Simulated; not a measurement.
Crystal: TlBr.

```
Tl Br
1.0
     3.98000    0.00000    0.00000
     0.00000    3.98000    0.00000
     0.00000    0.00000    3.98000
Tl Br
1 1
Direct
  0.00000 0.00000 0.00000
  0.50000 0.50000 0.50000
```

Below is the output of the program for this cell. Logs are shortened: lines on timing, memory, paths and dates and some standing lists are left out, and cuts for length are marked.

```text
Warning: RAYON_NUM_THREADS=1 ignored (pool sized by the plan → 1); use --threads N
LAPW: plane waves up to 5.973 Å⁻¹, error target 1.0e-3 eV per atom; small_component_spin mean_spin; Br in spheres of 1.597 Å, 25 of its electrons in bands, Dirac shells []; Tl in spheres of 1.849 Å, 35 of its electrons in bands, Dirac shells [] (how accurate: hamiltonian.pseudopotentials.lapw.basis_error, Limitations)
Engine: dft, x86_64-unknown-linux-gnu
Pseudopotentials: kind: all_electron
Pseudopotential: Tl, LAPW, valence charge 35, lapw/all_electron/scalar/gaussian/Tl, Koelling and Harmon's equation, gaussian nucleus
Pseudopotential: Br, LAPW, valence charge 25, lapw/all_electron/scalar/gaussian/Br, Koelling and Harmon's equation, gaussian nucleus
Functional definition: PBEsol
  exchange = pbesol_x
  correlation = pbesol_c
Crystal: 2 atoms, lattice volume = 63.045 Å³
Basis set: ecut = 135.94275940150777 eV, 251 PW (Γ), exchange–correlation at level 2
Bands: 36, of which v1, the nominal top of the filled ones, is band 30 counted from 1 (29 counted from 0)
Symmetry: 48 space group operations
Space group: Pm-3m (ITA 221), of the structure as read, at distance tolerance 4.0e-5 Å
k-points: 20 of 343
Non-local potential: Tl, projectors of the file, none
Non-local potential: Br, projectors of the file, none
Initial density: superposition of atomic densities (chi_scale 0.1, normalization cell, long waves kept (reshape's long-wave potential 0.00 eV rms))
Initial wavefunctions: plane waves of lowest kinetic energy (no species holds an atomic orbital)
Functional: x = pbesol(κ = 0.804, μ = 0.12345679012345678), c = pbesol(β = 0.046)
iter 1 solved again at ethr=7.36e-4 eV; its pass at ethr=1.00e-1 eV (dr2=4.42e-1 eV) is discarded
[... 11 lines left out ...]
SCF 1 converged in 9 iterations: F = -621507.782145 eV  dr2 = 1.49e-8
SCF converged after 9 iterations
Free energy (F): -621507.782145 eV
Harris-Foulkes:  -621507.782145 eV  (|F-HF|=2.68e-9)
Internal energy: -621507.782145 eV  (E = F + TS)
E sigma→0 (E₀):  -621507.782145 eV
Fermi energy:    9.310649 eV
--- Per-component energies (eV) ---
  E_band       = -3885.809047
  E_kinetic    = 704966.300174
  E_xc         = -12670.162840
  E_electrostatic = -1313803.919479  (all electrons and nuclei)
  E_smearing   = -0.000000  (= −TS)
  E_closure    = 0.000000  (closes the sum)
  E_atoms      = -621501.793502  (free atoms, spherical and without spin; not in F)
  Σ components = -621507.782145   (vs F -621507.782145, Δ=0.00e0)
  Basis errors (estimates in eV, not in F): energy 3.2e-4 per atom: plane waves 2.8e-4 (1.4e-4 summed), levels above the bands 0.0e0, relativity 1.3e-8, radial functions 3.8e-5, core shells 3.7e-10; eigenvalues (radial functions only) 1.6e-4; not estimated: angular momenta, meshes, grids; target (lapw.basis_error) 1.0e-3; muffin-tin radii Br 1.597 Å, Tl 1.849 Å
--- Forces (eV/Å), atoms counted from 1 ---
  atom   1  Tl     0.00000000    -0.00000000     0.00000000
  atom   2  Br    -0.00000000     0.00000000     0.00000000
  max |Σ_I F_I| component: 3.16e-30 eV/Å
--- Stress (GPa, compression-positive) ---
       -1.180279      -0.000000       0.000000
       -0.000000      -1.180279       0.000000
        0.000000       0.000000      -1.180279
  P = ⅓ Tr σ = -1.1803 GPa (-11.803 kbar)
--- Band table (eV; the first three rows and the last of 20) ---
  k-point 0: bands = ["-221.9651", "-157.5873", "-157.5873", "-157.5873", "-116.8591", "-100.1843", "-100.1843", "-100.1843", "-100.1830", "-100.1830", "-100.1830", "-100.1814", "-62.0479", "-62.0479", "-62.0479", "-51.1118", "-51.1118", "-51.1118", "-51.1115", "-51.1115", "-5.3739", "-1.6812", "-1.6812", "-1.5026", "-1.5026", "-1.5026", "3.6860", "7.0708", "7.0708", "7.0708", "15.2548", "15.2548", "15.5605", "15.5605", "15.5605", "19.4046"]
  k-point 1: bands = ["-221.9651", "-157.5873", "-157.5873", "-157.5873", "-116.8591", "-100.1843", "-100.1843", "-100.1843", "-100.1830", "-100.1830", "-100.1830", "-100.1814", "-62.0479", "-62.0479", "-62.0479", "-51.1118", "-51.1118", "-51.1118", "-51.1115", "-51.1115", "-5.3311", "-1.6791", "-1.6559", "-1.5144", "-1.5144", "-1.5015", "3.5137", "7.1584", "7.1584", "7.1799", "13.8261", "15.2776", "15.2776", "15.3820", "16.5307", "20.5112"]
  k-point 2: bands = ["-221.9651", "-157.5873", "-157.5873", "-157.5873", "-116.8591", "-100.1843", "-100.1843", "-100.1843", "-100.1830", "-100.1830", "-100.1830", "-100.1814", "-62.0481", "-62.0478", "-62.0478", "-51.1118", "-51.1118", "-51.1118", "-51.1115", "-51.1114", "-5.2311", "-1.6746", "-1.6006", "-1.5406", "-1.5406", "-1.4992", "3.1353", "7.3687", "7.3687", "7.5738", "11.9131", "14.6496", "14.6496", "15.7397", "18.3520", "19.9110"]
  k-point 19: bands = ["-221.9651", "-157.5873", "-157.5873", "-157.5873", "-116.8591", "-100.1843", "-100.1843", "-100.1843", "-100.1830", "-100.1830", "-100.1830", "-100.1814", "-62.0481", "-62.0481", "-62.0481", "-51.1118", "-51.1118", "-51.1118", "-51.1114", "-51.1114", "-4.8587", "-1.6330", "-1.6330", "-1.6119", "-1.4569", "-1.4569", "5.3175", "6.3935", "6.4214", "6.4214", "10.6663", "10.6663", "11.1912", "20.1014", "20.5976", "20.5976"]
```

Q: Write the input and the command behind it.

A: Single point with PBEsol, no spin polarisation. The files as run (others can give the same):

input.yaml
```yaml
crystal:
  lattice:
    - [3.98, 0.0, 0.0]
    - [0.0, 3.98, 0.0]
    - [0.0, 0.0, 3.98]
  atoms:
    - { symbol: Tl, position: [0.0, 0.0, 0.0] }
    - { symbol: Br, position: [0.5, 0.5, 0.5] }
kpoints:
  mp_grid: { grid: [7, 7, 7] }
scf:
  occupations: { method: gaussian, width: 0.05 }
hamiltonian:
  xc: pbesol
  pseudopotentials: { kind: all_electron, lapw: { basis_error: 0.001 } }
output:
  forces: true
  stress: true
  eigenvalues: true
```

Potentials or basis: all-electron LAPW, scalar-relativistic.
The run is started by
```console
$ dft run input.yaml --threads 1 --pin off --max-ram 3072MiB --backend cpu --events-out ev --progress --plain --runs-dir out
```

Caveat: spin-orbit coupling is left out, which as a rule narrows the gap of such compounds by several tenths of an eV; an odd mesh through Γ misses points on the zone boundary, where band edges often lie.

The PBEsol single point behind this (2 atoms in its input) needed 8.4 s of wall time on one thread of Intel Xeon at 2.5 GHz (Skylake/Cascade Lake), with a peak memory of 0.3 GiB. The host was shared with other jobs. The program was a development build.
